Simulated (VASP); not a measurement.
Set up this calculation in VASP 6.6.1, as the native input.

```yaml
Task: relaxation of cell and atoms
Functional: LDA
Potentials_or_basis: VASP PAW LDA potentials, release 64 (Ba_sv, O)
Cutoff: 600 eV
k_mesh: 10 × 10 × 10
Occupations: gaussian, width 0.03 eV
Spin: no spin polarisation
Further_INCAR_settings: ALGO = Normal; EDIFF = 1e-06; IBRION = 2; EDIFFG = -0.01; NSW = 90; ISIF = 3
```

The structure of BaO2 lies in POSCAR:

```
BaO2
1.0
   -1.9008000000      1.9008000000      3.3893000000
    1.9008000000     -1.9008000000      3.3893000000
    1.9008000000      1.9008000000     -3.3893000000
Ba O
1 2
Direct
    0.0000000000      0.0000000000      0.0000000000
    0.3907000000      0.3907000000      0.0000000000
    0.6093000000      0.6093000000      0.0000000000
```

One way to write it, as run:

INCAR

```
ALGO     = Normal         # electronic algorithm
EDIFF    = 1E-6           # SCF threshold, eV
EDIFFG   = -0.01          # ionic threshold
ENCUT    = 600            # plane-wave cutoff, eV
GGA      = CA             # functional
IBRION   = 2              # ionic algorithm
ISIF     = 3              # what is computed and relaxed
ISMEAR   = 0              # smearing method
LASPH    = T              # aspherical terms in the spheres
LCHARG   = F              # write CHGCAR
LREAL    = F              # projectors in reciprocal space
LWAVE    = F              # write WAVECAR
NELM     = 80             # most SCF steps
NSW      = 90             # ionic steps
PREC     = Accurate       # precision mode
SIGMA    = 0.03           # smearing width, eV
```

KPOINTS

```
k-points
0
Gamma
  10 10 10
```

Potentials or basis: VASP PAW LDA potentials, release 64 (Ba_sv, O).

Command:

```bash
$ cat potpaw_LDA.64/Ba_sv/POTCAR potpaw_LDA.64/O/POTCAR > POTCAR
$ mpirun -np 1 vasp_std > vasp.out
```

Results of the run:

| Item | Value |
| --- | --- |
| Relaxed volume | 15.84 Å³/atom |
| Relaxed cell | a = 4.282 Å, b = 4.282 Å, c = 4.282 Å, α = 127.87°, β = 127.87°, γ = 76.84° |
| Space group after relaxing (to 0.05 Å) | I4/mmm (No. 139) |
| Energy gained by relaxing | 4.4 meV/atom |
| Ionic steps | 9 |
| Pressure after relaxing | 0.1 GPa |
| Largest force after relaxing | 0.010 eV/Å |
| Band gap on the k mesh | 1.87 eV, direct |

Caveat: spin-orbit coupling is left out, which moves the levels of the heavy elements.

Run time: 4.1 min on 1 thread of Intel(R) Xeon(R) Platinum 8488C (Sapphire Rapids), with other jobs on the host, peak memory 0.24 GiB.
